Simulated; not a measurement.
# InSe: single point with r2SCAN+D4

The system is InSe.

```
In Se
1.0
     1.94518    1.12305    8.20865
    -1.94518    1.12305    8.20865
     0.00000   -2.24610    8.20865
In Se
2 2
Direct
  0.88860 0.88860 0.88860
  0.00000 0.00000 0.00000
  0.17190 0.17190 0.17190
  0.38350 0.38350 0.38350
```

The cell isn't the ideal one: volume scaled by 0.92.

```json
{
 "Program": "unnamed code",
 "Task": "single point",
 "Functional": "r2SCAN",
 "Dispersion": "D4",
 "Potentials or basis": "all-electron LAPW, non-relativistic",
 "Cutoff": "293 eV (chosen from the basis error)",
 "Basis error allowed": "0.001 eV/atom",
 "k mesh": "8 × 8 × 8",
 "Occupations": "gaussian, width 0.01 eV",
 "Spin": "collinear spin, ferrimagnetic start",
 "Starting moments": "[0.5, -0.25, 0.0, 0.0] μB",
 "Search for lower states": "off",
 "Other functionals evaluated on the density": "revPBE, LDA, PBE"
}
```

| Quantity | Value |
| --- | --- |
| Pressure | 8.0 GPa |
| Largest force | 0.903 eV/Å |
| Band gap on the k mesh | 1.45 eV, indirect (least direct gap 1.88 eV) |
| Net moment | 0.00 μB per cell |
| Absolute moment | 0.00 μB per cell |

Forces on the atoms (eV/Å):
```
In   0.000  0.000  0.374
In   0.000  0.000 -0.355
Se   0.000  0.000 -0.903
Se   0.000  0.000  0.884
```

Stress tensor (GPa, compression positive):
```
8.33 0.00 0.00
0.00 8.33 0.00
0.00 0.00 7.47
```

Levels at points of the mesh, in eV from the valence-band top:
Spin up:
```
              k point  band 43  band 44  band 45  band 46  band 47  band 48
   (0.00, 0.00, 0.00)    -1.53    -1.42    -1.42     2.79     3.24     4.85
  (0.00, 0.00, -0.50)    -2.62    -2.60    -1.83     1.45     2.94     4.08
 (0.00, -0.50, -0.50)    -2.91    -2.39    -1.67     1.75     2.76     3.59
(-0.50, -0.50, -0.50)    -1.33    -1.33     0.00     1.88     3.12     4.76
```
Spin down:
| k point | band 41 | band 42 | band 43 | band 44 | band 45 | band 46 | band 47 | band 48 | band 49 | band 50 |
| --- | --- | --- | --- | --- | --- | --- | --- | --- | --- | --- |
| (0.00, 0.00, 0.00) | -1.68 | -1.53 | -1.53 | -1.42 | -1.42 | 2.79 | 3.24 | 4.85 | 4.85 | 5.86 |
| (0.00, 0.00, -0.50) | -3.85 | -2.72 | -2.62 | -2.60 | -1.83 | 1.45 | 2.94 | 4.08 | 4.49 | 5.25 |
| (0.00, -0.50, -0.50) | -3.53 | -3.00 | -2.91 | -2.39 | -1.67 | 1.75 | 2.76 | 3.59 | 3.92 | 4.75 |
| (-0.50, -0.50, -0.50) | -1.60 | -1.60 | -1.33 | -1.33 | 0.00 | 1.88 | 3.12 | 4.76 | 4.76 | 6.22 |

It took 4.3 min on 2 threads of Arm Neoverse V2, on a shared host, peak memory 1.3 GiB.

Caveat: relativity is left out, which matters for the heavier elements; spin-orbit coupling is left out, which moves the levels of the heavy elements; the starting moments weren't kept. A k mesh can miss the band edges.
